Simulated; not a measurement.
# MnAl: enthalpy under pressure, worked through

Method: DFT PBE, scalar-relativistic, plane waves, PAW. (420 eV cutoff, 14×14×14 k-mesh, Gaussian smearing of 0.10 eV, collinear spin)

Starting point, cell and atoms relaxed:

```
CELL_PARAMETERS angstrom
2.94449 0.00000 0.00000
0.00000 2.94449 0.00000
0.00000 0.00000 2.94449
ATOMIC_POSITIONS crystal
Mn 0.50000 0.50000 0.50000
Al 0.00000 0.00000 0.00000
```

Cell and atoms were relaxed at each target pressure within the start's symmetry (Pm-3m), at zero temperature; other phases can be more stable under pressure. H = E + PV with P the target; E is the free energy at the smearing used, whose derivative the pressure is, per atom and counted from zero pressure. The mesh named is that at zero pressure; some other pressures ran on another.

```tsv
P (GPa)	V (Å³/atom)	E − E0 (meV)	H − H0 (meV)
0	12.764	0.0	0.0
1	12.683	0.3	79.4
4	12.453	3.9	314.8
12	11.935	29.5	923.4
25	11.265	105.8	1863.5
50	10.361	313.2	3546.5
90	9.394	726.8	6003.8
```

Problem. Thermodynamics gives dH/dP = V along a relaxed path. Integrate V over P by the trapezoid rule and compare with the computed enthalpies.

Solution. With 1 eV/Å³ = 160.22 GPa, each step adds the mean volume times ΔP / 160.22:
```csv
P (GPa),∫V dP (meV),H − H0 (meV),difference (meV)
1,79.4,79.4,0.0
4,314.7,314.8,0.0
12,923.6,923.4,0.2
25,1864.8,1863.5,1.3
50,3552.0,3546.5,5.5
90,6017.9,6003.8,14.1
```

V(P) curves upward, so the trapezoid rule runs high; integrating a smooth curve through the same points puts that excess at about 14.6 meV at 90 GPa, against the 14.1 meV found.

Problem. At 90 GPa, how much of the enthalpy change is stored energy and how much is the PV term?

Solution. E rises by 727 meV/atom and PV is 90 × 9.394 / 160.22 = 5277 meV/atom, so PV makes 88 % of ΔH. So between rival structures at high pressure a small difference in volume can outweigh the difference in energy: 1 % of this volume is worth 52.8 meV/atom at this pressure.

Problem. What bulk modulus do the lowest pressures give?

Solution. From the pressures that the runs reached, -1.00 GPa (12.848 Å³) and 1.00 GPa (12.683 Å³), B = −ΔP/Δln V = 2.00 / 0.0129 = 155 GPa, a mean over that range.

Timing: 8 of the runs behind this (inputs of 2 atoms) took 12 to 30 s of wall time each (median 23 s), on one thread of Intel Xeon 6975P-C (Granite Rapids), where recorded. Among them: PBE cell relaxation, 12 s. Some hosts were shared, so the times are rough. The program was a development build.
